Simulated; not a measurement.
CsTiS2:

```
Cs Ti S
1.0
     1.86508    1.07680    7.96478
    -1.86508    1.07680    7.96478
     0.00000   -2.15360    7.96478
Cs Ti S
1 1 2
Cartesian
  0.0000 0.0000 19.9078
  0.0000 0.0000 0.0592
  0.0000 0.0000 9.3624
  0.0000 0.0000 14.6362
```

The cell comes from a database or a generator and needn't be the stable form of this composition.

Base run:

| Property | Result |
| --- | --- |
| Program | unnamed code |
| Functional | PBE |
| Potentials or basis | built-in PAW |
| Cutoff | 420 eV (not typed: the program's choice for these potentials) |
| k mesh | 8 × 8 × 8 |
| Occupations | fermi-dirac, width 0.05 eV |
| Spin | no spin polarisation |
| Hubbard terms | Ti d U = 3 eV |

Its results: band gap on the k mesh none (metal or under the smearing width); pressure 0.2 GPa; largest force 0.106 eV/Å.

The run is repeated on the same cell with these changes: hubbard terms from Ti d U = 3 eV to Ti d U = 2 eV. What comes out?

Band gap on the k mesh none (metal or under the smearing width); pressure -0.2 GPa; largest force 0.102 eV/Å.

Caveats: U without spin polarisation on a metal has little footing.

Two timed runs behind this (inputs of 4 atoms) needed 20 s of wall time each, on 2 threads of Intel Xeon Platinum 8488C (Sapphire Rapids). Launch command: `dft run input.yaml --threads 2 --pin off --max-ram 5632MiB --backend cpu --events-out ev --progress --plain --runs-dir out`. The hosts were shared, so the times are rough. The program was a development build.
